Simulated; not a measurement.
# CuO under changes of volume

One of the cells (11.053 Å³/atom); the others are scaled copies at fixed shape and fractional positions:

```xyz
4
Lattice="1.9910 -2.1536 0.0000 1.9910 2.1536 0.0000 0.0000 0.0000 5.1559" Properties=species:S:1:pos:R:3 pbc="T T T"
Cu    0.9955   -1.0768    0.0000
Cu    0.9955    1.0768    2.5780
O     1.9910    0.0000    1.2890
O     1.9910    0.0000    3.8669
```

Measurements of this composition are mostly on another form, of space group No. 15.

* Program: an electronic-structure code
* Functional: r2SCAN
* Potentials or basis: all-electron LAPW, scalar-relativistic
* Cutoff: 406 eV (chosen from the basis error)
* Basis error allowed: 0.002 eV/atom
* k mesh: 9 × 9 × 5
* Occupations: fermi-dirac, width 0.05 eV
* Spin: no spin polarisation

```csv
volume (Å³/atom),energy over the lowest point (meV/atom),pressure (GPa)
10.390,?,?
10.611,0.12,2.0
10.832,0.00,-1.7
11.053,4.62,-4.9
11.274,13.45,-7.8
11.496,26.04,-10.4
11.717,41.97,-12.6
```

Question: What does the run at 10.390 Å³/atom give?

Answer: Energy over the lowest point 5.56 meV/atom; pressure 6.0 GPa.

Worked out: A Birch-Murnaghan fit of order 3 (a polynomial in V^(-2/3)) to the other rows has its minimum at 10.73 Å³/atom with B0 = V·E''(V) = 175 GPa and B' = 4.6 at fixed shape and positions, which overstates the stiffness. It gives 5.53 meV/atom at 10.390 Å³/atom, against the run's 5.56, and -dE/dV = 6.0 GPa, against 6.0.

Energies are extrapolated to zero smearing.

Caveats: the run has no spin polarisation.

Run times: 7 timed runs behind this (r2SCAN single point; inputs of 4 atoms) took 44 to 51 s of wall time each (median 44 s), on 2 threads of Arm Neoverse N1. Launch command: `dft run input.yaml --threads 2 --pin off --max-ram 8192MiB --backend cpu --events-out ev --progress --plain --runs-dir out`. The hosts were shared with other jobs. The program was a development build.
